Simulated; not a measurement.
## ScAl₃ (Pm-3m), ideal shear of a crystal plane

These are results of DFT PBE, scalar-relativistic, plane waves, PAW, not measurements. Settings: plane waves to 420 eV, k-mesh 11×11×4 (Γ-centred), Gaussian smearing 0.15 eV. No spin polarisation. Energies are free energies at this smearing, counted from the undisturbed cell; pressure is positive in compression.

Reference structure (relaxed at this level; it needn't be the usual structure):

```xyz
12
Lattice="0.0000 -4.1053 0.0000 0.0000 0.0000 -4.1053 12.3160 0.0000 0.0000" Properties=species:S:1:pos:R:3 pbc="T T T"
Sc   11.2895    0.0000    0.0000
Sc    3.0788    0.0000    0.0000
Sc    7.1841    0.0000    0.0000
Al    1.0261    0.0000   -2.0527
Al    5.1315    0.0000   -2.0527
Al    9.2368    0.0000   -2.0527
Al   11.2895   -2.0527   -2.0527
Al    3.0788   -2.0527   -2.0527
Al    7.1841   -2.0527   -2.0527
Al    1.0261   -2.0527    0.0000
Al    5.1315   -2.0527    0.0000
Al    9.2368   -2.0527    0.0000
```

The cut lies on the cell's a–b face, a (1 0 0) plane (indices in the standard cell, whose axes needn't be the Cartesian ones shown) of area 16.85 Å², between layers 2.05 Å apart. Vector c is tilted by f times 1·a + 0·b (length 4.105 Å) with the atoms' Cartesian places fixed: one unrelaxed fault a cell. The traction is dγ/du, the slope of γ against the slip u in Å. Some rows repeat others by symmetry and weren't run.

```csv
f,γ (mJ/m²),traction (GPa)
0.0000,0,0.0
0.1000,297,14.8
0.2000,1245,31.2
0.3000,2776,41.1
0.4000,4343,31.2
0.5000,5035,0.0
0.6000,4343,-31.2
0.7000,2776,-41.1
0.8000,1245,-31.2
0.9000,297,-14.8
```

Read off the first barrier and the stress needed to climb it, and compare with Frenkel's sinusoid.

The first sampled maximum lies at f = 0.500, a slip of 2.05 Å, with γ ≈ 5035 mJ/m², which stands in for the unstable fault energy γ_us, and the steepest sampled slope before it is 41.1 GPa. A sinusoid γ = γ_us sin²(πu/λ) with its maximum there has λ = 4.11 Å and a largest slope πγ_us/λ = 38.5 GPa (1 mJ/m² per Å = 0.01 GPa).

Is there a metastable fault on this line?

Apart from points where γ returns to about zero, no local minimum shows among the samples, so at this sampling the line offers no fault for a dislocation to split on; a fault can still lie off the line.

The cut is rigid; relaxing the faces lowers these energies and usually the stresses.

In a metal these slopes depend on the k mesh and the smearing.

Cost: 6 runs of about 8.8 core-minutes in all, on Arm Neoverse V1 (shared hosts).